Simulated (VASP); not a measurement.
Runs of VASP 6.6.1 on GdCo2Si2. It takes space group I4/mmm (No. 139, tetragonal). The conventional cell has a = 3.871 Å, b = 3.871 Å, c = 9.767 Å, α = 90.00°, β = 90.00°, γ = 90.00°. Around Gd (site symmetry 4/mmm) lie 8 Si at 3.02 Å and 8 Co at 3.12 Å. Around Co (site symmetry -4m2) lie 4 Si at 2.26 Å. Si (site symmetry 4mm) is surrounded by 4 Co at 2.26 Å and 1 Si at 2.55 Å. The cell is a database's computed one.

| potentials or basis | k mesh | cutoff (eV) | gap on the mesh (eV) | pressure (GPa) | moment (μB) | largest force (eV/Å) |
| --- | --- | --- | --- | --- | --- | --- |
| VASP PAW PBE potentials, release 64 (Gd, Co, Si) | 17 × 17 × 17 | 520 | none | -1.8 | 7.19 | 0.05 |
| VASP PAW PBE potentials, release 64 (Gd, Co_sv, Si) | 12 × 12 × 12 | 600 | none | -2.8 | 7.18 | (a) |
| VASP PAW PBE potentials, release 64 (Gd, Co, Si) | 12 × 12 × 12 | 500 | none | -1.8 | 7.18 | 0.05 |
| VASP PAW PBE potentials, release 64 (Gd, Co, Si) | 12 × 12 × 12 | 700 | none | -1.8 | 7.18 | 0.05 |

Alike in all rows: task electric field gradients; level PBEsol+U; spin collinear, ferromagnetic start; Gd f U = 6.0 eV; cell as given; smearing fermi-dirac 0.05 eV.

**Question.** Estimate the missing entries.

**Answer.** (a) 0.06.

Caveats: the PAW data sets were made with another functional, which shifts forces and pressure a little; spin-orbit coupling is left out, which moves the levels of the heavy elements.

A k mesh can miss the band edges, and the runs leave out spin-orbit coupling on Gd.

A gap of «none» marks a metal or a gap under the smearing width.

The runs don't all hold the same shells in valence.

Cost: 4 timed runs behind this (inputs of 5 atoms) took 22 to 42 min of wall time each, on one MPI rank of Intel Xeon 6975P-C (Granite Rapids). Launch command: `mpirun -np 1 vasp_std > vasp.out`. The hosts were shared with other jobs.
